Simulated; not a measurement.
input.yaml

```yaml
crystal:
  lattice:
    - [0.0, 2.3472970566, 2.3472970566]
    - [2.3472970566, 0.0, 2.3472970566]
    - [2.3472970566, 2.3472970566, 0.0]
  atoms:
    - { symbol: Hf, position: [0.0, 0.0, 0.0] }
    - { symbol: "N", position: [0.5, 0.5, 0.5] }
basis:
  ecutwfc: 420
kpoints:
  mp_grid: { grid: [16, 16, 16] }
hamiltonian:
  xc: pbe
scf:
  occupations: { method: gaussian, width: 0.1 }
output:
  forces: true
  stress: true
  eigenvalues: true
```

Launched with
```bash
dft run input.yaml --threads 1 --pin off --max-ram 2560MiB --backend cpu --events-out ev --progress --plain --runs-dir out
```

Theory: DFT PBE, scalar-relativistic, plane waves, PAW.

From the run's log, abridged (final results; tables in files aren't shown):

```
SCF 1 converged in 6 iterations: F = -16108.527433 eV  dr2 = 3.21e-8
SCF converged after 6 iterations
Free energy (F): -16108.527433 eV
Harris-Foulkes:  -16108.527433 eV  (|F-HF|=1.73e-8)
Internal energy: -16108.524228 eV  (E = F + TS)
E sigma→0 (E₀):  -16108.525831 eV
Entropy (-TS):   -0.003205 eV (-1.602 meV/atom)
Fermi energy:    21.213240 eV
--- Per-component energies (eV) ---
  E_band       = 94.291265
  E_kinetic    = 548.875476
  E_local      = -5042.687147  (includes V_loc(G=0)·N_el)
  E_nonlocal   = -1199.591156
  E_hartree    = 2360.453213
  E_xc         = -359.151512
  E_vxc        = -341.530133  (∫ρ·V_xc dr)
  E_paw        = -7052.791050  (= ΣΔE_a)
  E_vpaw       = 1408.329401  (= ΣTr[D̂ρ^β])
  E_aug_tail   = 0.000091  (compensation charges beyond the density's cutoff)
  E_ewald      = -5363.632143
  E_smearing   = -0.003205  (= −TS)
--- Forces (eV/Å), atoms counted from 1 ---
  atom   1  Hf     0.00000000     0.00000000     0.00000000
  atom   2  N      0.00000000     0.00000000     0.00000000
--- Stress (GPa, compression-positive) ---
      -20.462400       0.000000       0.000000
        0.000000     -20.462400       0.000000
        0.000000       0.000000     -20.462400
  P = ⅓ Tr σ = -20.4624 GPa (-204.624 kbar)
--- Band table (eV; the first three rows and the last of 145) ---
  k-point 0: bands = ["-41.8839", "-10.3245", "-10.3245", "-10.3245", "4.3712", "8.1558", "8.1558", "8.1558", "8.1726", "8.2402", "8.2402", "8.2402", "18.3866", "18.3866", "18.3866", "20.9109", "20.9109", "20.9109", "21.9668", "22.9113"]
  k-point 1: bands = ["-41.8826", "-10.3498", "-10.3269", "-10.3269", "4.4399", "8.1571", "8.1580", "8.1580", "8.1740", "8.2382", "8.2382", "8.2402", "17.9876", "18.1831", "18.1831", "21.0005", "21.0287", "21.0287", "22.2831", "23.1704"]
  k-point 2: bands = ["-41.8788", "-10.4208", "-10.3334", "-10.3334", "4.6374", "8.1616", "8.1642", "8.1642", "8.1781", "8.2329", "8.2329", "8.2405", "17.1218", "17.7055", "17.7055", "21.1393", "21.3394", "21.3394", "23.0550", "23.8479"]
  k-point 144: bands = ["-41.8378", "-10.6897", "-10.6897", "-10.5489", "5.7948", "8.1893", "8.1932", "8.1932", "8.2083", "8.2083", "8.2245", "8.2635", "15.5265", "15.9435", "15.9435", "22.1983", "22.1983", "25.6846", "25.9087", "26.3813"]
```

The run converged.

Time: 1.5 s on 1 thread of AMD EPYC 9R45 96-Core Processor (Zen 5), on a shared host, peak memory 0.42 GiB.

Spin–orbit coupling is left out, which can shift energies with elements as heavy as these.